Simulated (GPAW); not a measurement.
Crystal: Ba.

```xyz
1
Lattice="-2.5065 2.5065 2.5065 2.5065 -2.5065 2.5065 2.5065 2.5065 -2.5065" Properties=species:S:1:pos:R:3 pbc="T T T"
Ba    0.0000    0.0000    0.0000
```

```yaml
Program: GPAW 26.7.0
Task: relaxation of cell and atoms
Functional: r2SCAN
Potentials_or_basis: GPAW PAW data sets (gpaw-data 1.2.1)
Cutoff: 600 eV
Basis: pw
k_mesh: 7 × 7 × 7
Occupations: fermi-dirac, width 0.05 eV
Spin: no spin polarisation
```

At the start: pressure 0.4 GPa; volume 62.99 Å³/atom.

Question: How do energy, volume and symmetry change on relaxing?

Answer: Over 3 steps the energy falls by 3.6 meV/atom and the volume is 65.82 Å³/atom (+4.5 %); space group Im-3m (No. 229, to 0.05 Å).

Step by step:
```
step  energy change (eV)  largest force (eV/Å)  pressure (GPa)  volume (Å³)
   1              0.0000                0.0000            0.37        62.99
   2             -0.0009                0.0000            0.31        63.38
   3             -0.0036                0.0000            0.00        65.82
```

Final structure:
```cif
data_structure
_symmetry_space_group_name_H-M 'P 1'
_symmetry_Int_Tables_number 1
_cell_length_a 4.4055
_cell_length_b 4.4055
_cell_length_c 4.4055
_cell_angle_alpha 109.471
_cell_angle_beta 109.471
_cell_angle_gamma 109.471
_cell_volume 65.82
loop_
_atom_site_label
_atom_site_type_symbol
_atom_site_fract_x
_atom_site_fract_y
_atom_site_fract_z
_atom_site_occupancy
Ba1 Ba 0.00000 0.00000 0.00000 1
```

Caveat: the real-space grid changes only in steps as the cell moves; the PAW data sets were made with another functional, which shifts forces and pressure a little.

The r2SCAN cell relaxation behind this took 93 s (wall time) on one thread of Arm Neoverse V1. The host was shared with other jobs, which can slow a run.
